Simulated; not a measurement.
# HfS: the cost of one run

Method: DFT PBEsol, scalar-relativistic, plane waves, PAW.

16 further runs of the same task are left out: 16 set aside as unsound or not needed.

**1. Starting point**

It takes space group P-6m2 (No. 187, hexagonal). The conventional cell has a = 3.385 Å, b = 3.385 Å, c = 3.429 Å, α = 90.00°, β = 90.00°, γ = 120.00°. Hf (site symmetry -6m2) is surrounded by 6 S at 2.60 Å. S (site symmetry -6m2) has 6 Hf at 2.60 Å as nearest neighbours.

Coordinates:

```xyz
2
Lattice="3.3852 0.0000 0.0000 -1.6926 2.9317 0.0000 0.0000 0.0000 3.4292" Properties=species:S:1:pos:R:3 pbc="T T T"
Hf    0.0000    0.0000    0.0000
S     1.6926    0.9772    1.7146
```

The structure comes from the Materials Project (structure only).

**5. Setting up the map**

The energy is mapped over the lattice constants a and c of the conventional cell.

The axes are (1) lattice constant a (and b): 7 values from 3.122 to 3.592 Å; (2) lattice constant c: 7 values from 3.000 to 3.818 Å.

Nothing else is relaxed (symmetry fixes all fractional coordinates). Energies count from the relaxed crystal. Points are written as (first, second).

(The set-up runs are not shown.)

**6. Grid point (3.122 Å, 3.546 Å)**

input.yaml reads:

```yaml
crystal:
  lattice:
    - [3.1224, 0.0, 0.0]
    - [-1.5612, 2.7040777208, 0.0]
    - [0.0, 0.0, 3.5455]
  atoms:
    - { symbol: Hf, position: [0.0, 0.0, 0.0] }
    - { symbol: S, position: [0.6666666667, 0.3333333333, 0.5] }
basis:
  ecutwfc: 420
kpoints:
  mp_grid: { grid: [15, 15, 14] }
hamiltonian:
  xc: pbesol
  pseudopotentials: { kind: paw, paw: { folder: soft_1 } }
scf:
  occupations: { method: gaussian, width: 0.15 }
output:
  forces: true
  stress: true
  eigenvalues: true
```

The run is started by

```console
dft run input.yaml --threads 1 --pin off --max-ram 2048MiB --backend cpu --events-out ev --progress --plain --runs-dir out
```

Q: Estimate wall time and peak memory on 1 thread of Arm Neoverse V2, shared host.

About 11 s, with a peak of 0.41 GiB.
